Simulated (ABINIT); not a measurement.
TePt in ABINIT: convergence with pawecutdg

Input of the first run (pawecutdg 16 Ha); the others differ in this setting and in those tied to it:

run.abi

```
pp_dirpath "./"
pseudos "Pt.GGA_PBE-JTH.xml, Te.GGA_PBE-JTH.xml"

acell 3*1.0 Angstrom
rprim
     1.9815661262     1.1440577364     6.6610334788
    -1.9815661262     1.1440577364     6.6610334788
     0.0000000000    -2.2881154728     6.6610334788
ntypat 2
znucl 78 52
natom 4
typat 1 1 2 2
xcart
    -0.0398577063     0.0420370684     4.8495595283
    -0.1016326575     0.0200997030    32.9093392714
     0.0254259513    -0.0005188694    15.1903782248
    -0.0065530802    -0.0212304059    22.5336782947
chkprim 0
chksymtnons 0
tolsym 1.0e-6

ecut 16.0
pawecutdg 16.0

kptopt 1
ngkpt 5 5 5
nshiftk 1
shiftk 0.0 0.0 0.0

ixc 11

nband 20
occopt 3
tsmear 0.05 eV

nstep 100
tolvrs 1.0e-9

iomode 3
prtwf 0
prtden 0
prteig 0
prtebands 0
prtvol 2
```

Potentials or basis: JTH PAW PBE v2.0.

The run is started by

```bash
$ abinit run.abi > log 2>&1
```

The cell isn't the ideal one: atoms moved at random, drawn with an rms of 0.05 Å.

Hardware: 1 thread of Arm Neoverse N1, on a shared host.

| pawecutdg | energy less the tightest run, at zero smearing (meV/atom) | largest force (eV/Å) | SCF cycles | CPU time (s) | peak memory (GiB) |
| --- | --- | --- | --- | --- | --- |
| 16 Ha | 0.19 | 1.200 | 21 | 450 | 0.2 |
| 19.2 | 0.06 | 1.199 | 21 | 440 | 0.22 |
| 24 | 0.01 | 1.203 | 21 | 440 | 0.24 |
| 28.8 | 0.01 | 1.202 | 22 | 460 | 0.3 |
| 35.2 | 0.01 | 1.202 | 22 | 470 | 0.3 |
| 43.2 | 0.00 | 1.201 | 22 | 470 | 0.36 |
| 52.8 | 0.00 | 1.202 | 22 | 470 | 0.44 |

Against the tightest run, the energy stays within 1 meV/atom from 16 Ha on; the largest force stays within 0.005 eV/Å from 16 Ha on. The tightest run that finished is the yardstick and may itself not be fully converged.

Caveat, for the tightest run too: the k mesh is coarse (spacing up to 0.37 Å⁻¹), so the values aren't converged; the atomic spheres overlap. Spin-orbit coupling is left out, which matters for the levels of Pt, Te.
